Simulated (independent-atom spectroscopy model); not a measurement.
# BaZnSO: X-ray fluorescence

Material: BaZnSO, density 5.347 g/cm³ (from a cell in the Crystallography Open Database). Simulated primary fluorescence of a thick homogeneous sample (Sherman equation, xraylib cascade cross sections); no secondary enhancement or detector response. Only a fixed set of main lines is modelled (Kα, Kβ; from Sc Lℓ, Lη, Lα, Lβ1-4,6,15, Lγ1-3; from Gd Mα and Mβ, which are rough), and Siegbahn partners within 80 eV are merged at their weighted mean. Lines under 1 keV or 0.3 % are left out.

Conditions: 40 keV photons, incidence 60°, take-off 40° from the surface.

```tsv
energy (keV)	assignment	relative intensity	depth (μm)
4.465	Ba Lα1,2	0.65	3.7
4.827	Ba Lβ1	0.41	4.5
8.631	Zn Kα1,2	0.98	6.5
31.817	Ba Kα2	53.5	64
32.194	Ba Kα1	100.0	65
36.353	Ba Kβ1,3	33.1	73
37.257	Ba Kβ2	7.2	75
```

The depth is the 1/e sampling depth of each line in this geometry.

No peak is listed for S, O: its lines are not excited, lie outside the range or fall under the cut.
